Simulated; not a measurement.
Band structure of CdS

```xyz
2
Lattice="0.0000 2.9430 2.9430 2.9430 0.0000 2.9430 2.9430 2.9430 0.0000" Properties=species:S:1:pos:R:3 pbc="T T T"
Cd    0.0000    0.0000    0.0000
S     4.4144    4.4144    4.4144
```

Atoms are numbered in the order listed.

The conventional cell has a = 5.886 Å, b = 5.886 Å, c = 5.886 Å, α = 90.00°, β = 90.00°, γ = 90.00°. Around Cd (atom 1) lie 4 S at 2.55 Å. S (atom 2) is surrounded by 4 Cd at 2.55 Å.

Structure from Materials Project entry mp-2469 (possibly hypothetical), not relaxed further.

These are results of DFT, PBE, all-electron LAPW, scalar-relativistic, not measurements.

Numerical set-up: a Γ-centred 7×7×7 k mesh, Fermi–Dirac smearing of 0.02 eV, basis error target 0.5 meV/atom, no spin polarisation.

Points in fractions of the reciprocal vectors of this cell: Γ (0, 0, 0), X (-0.5, -0.5, 0), U (-0.375, -0.375, 0.25), K (-0.375, 0, 0.375), L (0, 0, 0.5), W (-0.5, -0.25, 0.25). The path joins them by straight lines in the order Γ–X–U–K–Γ–L–W–X; legs that retrace an earlier one aren't tabulated. Energies are in eV from the top of the valence band.

(1) Is there a gap, and where are the band edges?

(2) List the levels between -14 and 6.5 eV at the symmetry points.

## Answers

(1) 1.09 eV, direct at Γ.

(2) 
Γ: -12.20, -7.63 (×3), -7.19 (×2), 0.00 (×3), 1.09
X: -11.68, -7.42, -7.31 (×2), -7.11, -6.77, -3.83, -1.78 (×2), 3.60, 4.32
U: -11.69, -7.44, -7.36, -7.27, -7.15, -6.65, -3.80, -2.41, -1.45, 4.24, 5.38
K: -11.69, -7.44, -7.36, -7.27, -7.15, -6.65, -3.80, -2.41, -1.45, 4.24, 5.38
L: -11.80, -7.52 (×2), -7.15 (×2), -6.83, -4.23, -0.71 (×2), 2.97
W: -11.68, -7.41, -7.40, -7.22, -7.18, -6.60, -3.77, -2.14, -2.09, 5.31, 5.43

The run behind this (2 atoms in its input) needed 16 s (wall time) on one thread (processor not recorded). The command was `dft run input.yaml --threads 1 --pin off --max-ram 2048MiB --backend cpu --events-out ev --progress --plain --runs-dir out`. The program was a development build.
